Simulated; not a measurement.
## BaSrO$_{2}$: pressure against volume

BaSrO$_{2}$, P4/mmm, a = 3.822 Å, c = 5.399 Å. The structure is a Materials Project entry; whether it is the stable form wasn't checked. The program: PBE, PAW, 420 eV, Γ-centred 8×8×6 mesh on 4 atoms, Gaussian smearing 0.02 eV; no spin polarisation. Shape and atoms are relaxed at each volume; pressure is positive in compression.

| V (Å³/atom) | P (GPa) |
| --- | --- |
| 17.354 | ? |
| 17.946 | 8.79 |
| 18.537 | 5.36 |
| 19.129 | 2.46 |
| 19.721 | 0.00 |
| 20.312 | -2.09 |
| 20.904 | -3.85 |
| 21.693 | -5.79 |

Task: Take V0 = 19.721 Å³/atom, fit the third-order Birch–Murnaghan form to the other rows, and predict the missing pressure.

Result: With the Eulerian strain f = ½[(V0/V)^(2/3) − 1] and y = P/[3f(1 + 2f)^(5/2)], the form is the line y = B0 + 1.5 B0 (B0′ − 4) f. Rows (f, y): 0.03245, 77.2; 0.02107, 76.5; 0.01026, 76.0; -0.00975, 75.1; -0.01905, 74.2; -0.03078, 73.5. Means f = 0.0007000, y = 75.417; Σ(Δf)² = 0.003005, ΣΔfΔy = 0.1719; the slope is their ratio. y = 75.38 + 57.22 f GPa, so B0 = 75.4 GPa and B0′ = 4 + 2 × (57.22)/(3 × 75.38) = 4.51. At V = 17.354, f = 0.04449, y = 77.93 and P = 12.87 GPa. The run gave 12.86 GPa, so the fit is 0.01 GPa too high, within twice the rms miss on the fitted rows (0.007 GPa).

Wall-clock times with 4 atoms in the input, where recorded: PBE fixed-volume relaxation (7 runs), 12 to 16 s each; PBE cell relaxation, 49 s. They ran on one thread of Arm Neoverse V1. This isn't a like-for-like benchmark. The hosts were shared with other jobs. The program was a development build.
